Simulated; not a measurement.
Re:

```
Re
1.0
     2.76639    0.00000    0.00000
    -1.38319    2.39576    0.00000
     0.00000    0.00000    8.93885
Re
4
Direct
  0.66667 0.33333 0.75000
  0.00000 0.00000 0.50000
  0.33333 0.66667 0.25000
  0.00000 0.00000 0.00000
```

Base run:

```yaml
Program: an electronic-structure code
Functional: PBEsol
Potentials_or_basis: all-electron LAPW, scalar-relativistic
Cutoff: 257 eV
Density_cutoff: 1030 eV
Basis_error_allowed: 0.002 eV/atom
k_mesh: 8 × 8 × 2
Occupations: fermi-dirac, width 0.05 eV
Spin: no spin polarisation
```

Its results: pressure -6.6 GPa.

Problem. After a change of settings the same cell gave: pressure -5.8 GPa. Which change was it?
A. basis error allowed from 0.002 eV/atom to 0.001 eV/atom; k mesh from 8 × 8 × 2 to 11 × 11 × 3
B. k mesh from 8 × 8 × 2 to 11 × 11 × 3
C. functional from PBEsol to LDA; k mesh from 8 × 8 × 2 to 11 × 11 × 3
D. potentials or basis from all-electron LAPW, scalar-relativistic to all-electron LAPW, relativistic spinors; spin from no spin polarisation to spin-orbit coupling, no magnetisation

Solution. D.

Caveats: the k mesh is thin for a metal, which can move the energy by tens of meV per atom.

Not every run made on this cell is shown here.

Time and hardware: 7 timed runs behind this (inputs of 4 atoms) took 13 s to 15 min of wall time each (median 48 s), on 2 threads of various AMD EPYC, Arm Neoverse and Intel Xeon processors. The hosts were shared with other jobs. The program was a development build.
